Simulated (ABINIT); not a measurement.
The system is AgI.

```
I Ag
1.0
     0.00000    3.23650    3.23650
     3.23650    0.00000    3.23650
     3.23650    3.23650    0.00000
I Ag
1 1
Cartesian
  4.8548 4.8548 4.8548
  0.0000 0.0000 0.0000
```

Measurements of this composition are mostly on another form, of space group No. 229.

Base run:

| Quantity | Value |
| --- | --- |
| Program | ABINIT 10.8.3 (patched build) |
| Functional | PBE |
| Potentials or basis | PseudoDojo NC SR PBE v0.4.1 standard |
| Cutoff | 1088 eV |
| k mesh | 5 × 5 × 5 |
| Occupations | fermi-dirac, width 0.05 eV |
| Spin | no spin polarisation |

Its results: band gap on the k mesh 1.34 eV, direct; pressure 2.3 GPa.

**Question.** The run is repeated on the same cell with these changes: functional from PBE to PBEsol; potentials or basis from PseudoDojo NC SR PBE v0.4.1 standard to JTH PAW PBE v2.0; cutoff from 1088 eV to 354 eV; valence electrons from 26 to 18. What comes out?

**Answer.** Band gap on the k mesh 1.21 eV, direct; pressure 0.1 GPa.

Caveats: spin-orbit coupling is left out, which moves the levels of the heavy elements; the PAW data sets were made with another functional, which shifts forces and pressure a little (some runs).

Wall-clock times with 2 atoms in the input: PBEsol single point, 8.9 s on one thread of Arm Neoverse V2; PBE single point, 41 s on one thread of Arm Neoverse V1. Launch command: `abinit run.abi > log 2>&1`. This isn't a like-for-like benchmark. The hosts were shared with other jobs.
